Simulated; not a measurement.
The system is CaGe2Pd2.

```
Pd Ge Ca
1.0
    -2.15458    2.15458    5.05605
     2.15458   -2.15458    5.05605
     2.15458    2.15458   -5.05605
Pd Ge Ca
2 2 1
Direct
  0.25000 0.75000 0.50000
  0.75000 0.25000 0.50000
  0.62379 0.62379 0.00000
  0.37621 0.37621 0.00000
  0.00000 0.00000 0.00000
```

The cell is a database's computed one.

| Quantity | Value |
| --- | --- |
| Program | unnamed code |
| Task | relaxation of cell and atoms |
| Functional | PBEsol |
| Dispersion | D3(BJ) |
| Potentials or basis | built-in PAW |
| Cutoff | 420 eV (not typed: the program's choice for these potentials) |
| k mesh | 9 × 9 × 9 |
| Occupations | fermi-dirac, width 0.05 eV |
| Spin | no spin polarisation |

At the start: volume 18.78 Å³/atom.

Task: Where does the relaxation end?

Result: It ends after 6 steps and the volume is 17.65 Å³/atom (-6.0 %); space group I4/mmm (No. 139, to 0.05 Å).

Step by step:
```
step  energy change (eV)  largest force (eV/Å)  volume (Å³)
   1              0.0000                0.1363        93.89
   2             -0.1046                0.2188        87.72
   3             -0.1098                0.0591        88.39
   4             -0.1109                0.0089        88.27
   5             -0.1109                0.0052        88.24
   6             -0.1095                0.0054        88.24
```

Final structure:
```yaml
crystal:
  lattice:
    - [-2.09036, 2.09036, 5.04880]
    - [2.09036, -2.09036, 5.04880]
    - [2.09036, 2.09036, -5.04880]
  atoms:
    - { symbol: Pd, position: [0.25000, 0.75000, 0.50000] }
    - { symbol: Pd, position: [0.75000, 0.25000, 0.50000] }
    - { symbol: Ge, position: [0.62062, 0.62062, 0.00000] }
    - { symbol: Ge, position: [0.37938, 0.37938, 0.00000] }
    - { symbol: Ca, position: [0.00000, 0.00000, 0.00000] }
```

Caveat: the plane-wave basis is chosen anew once the cell has moved, so the energies of steps on either side of that aren't comparable; pairwise dispersion overbinds metals, which lowers pressure and volume; the PAW data sets come from PBE, with cores solved anew for the run's functional, which leaves a small shift of forces and pressure.

A run of the PBEsol+D3(BJ) cell relaxation behind this (5 atoms in its input) took 94 s on one thread of Intel Xeon at 2.3 GHz, with a peak memory of 0.58 GiB. Launch command: `dft run input.yaml --threads 1 --pin off --max-ram 3584MiB --backend cpu --events-out ev --progress --plain --runs-dir out`. The host was shared with other jobs. The program was a development build.
